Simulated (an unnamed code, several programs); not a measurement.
CsGeBr₃ (Pm-3m) from a database of computed structures, relaxed with r2SCAN in the unnamed code (plane waves, PAW): the symmetry is Pm-3m (No. 221, cubic); a = 5.557 Å in the conventional setting, 34.32 Å³ an atom. Cs has 12 Br at 3.93 Å; Ge has 6 Br at 2.78 Å; Br has 2 Ge at 2.78 Å and 4 Cs at 3.93 Å. The cell was then scaled with its shape and fractional coordinates held. Calculated for a static, non-magnetic cell.

```
V (Å³/atom)  E (meV/atom)
     32.260         11.56
     33.289          2.79
     34.319          0.00
     36.378          8.83
```

Q: Pass a cubic E = c₀ + c₁u + c₂u² + c₃u³, with u = V − 34.062 Å³, through these points.

A: c₀ = 0.18, c₁ = -1.351, c₂ = 2.509, c₃ = -0.1356 (meV and Å³).

Q: Where is the minimum, and what bulk modulus follows?

A: dE/du = 0 at u = +0.275, so V₀ = 34.34 Å³. B = V₀ d²E/dV² = 34.34 × (2c₂ + 6c₃u) = 34.34 × 4.795 = 165 meV/Å³, and 1 meV/Å³ is 0.16022 GPa: 26 GPa. A third-order Birch-Murnaghan fit to all five points gives 34.34 Å³ and 26 GPa.

Q: Predict the energy and the pressure at the withheld volume, 35.349 Å³.

A: With u = +1.287: E ≈ 2.31 meV and P = −dE/dV ≈ -0.71 GPa. The run gives 2.28 meV and, from its stress, -0.71 GPa.

Cost: 5 of the runs behind this (r2SCAN single point; inputs of 5 atoms) took 3.6 to 4.3 s of wall time each (median 4.2 s), on 2 threads of Arm Neoverse V2. Launch command: `dft run input.yaml --threads 2 --pin off --max-ram 3686MiB --backend cpu --events-out ev --progress --plain --runs-dir out`. The hosts were shared, and the unnamed code was a development build.
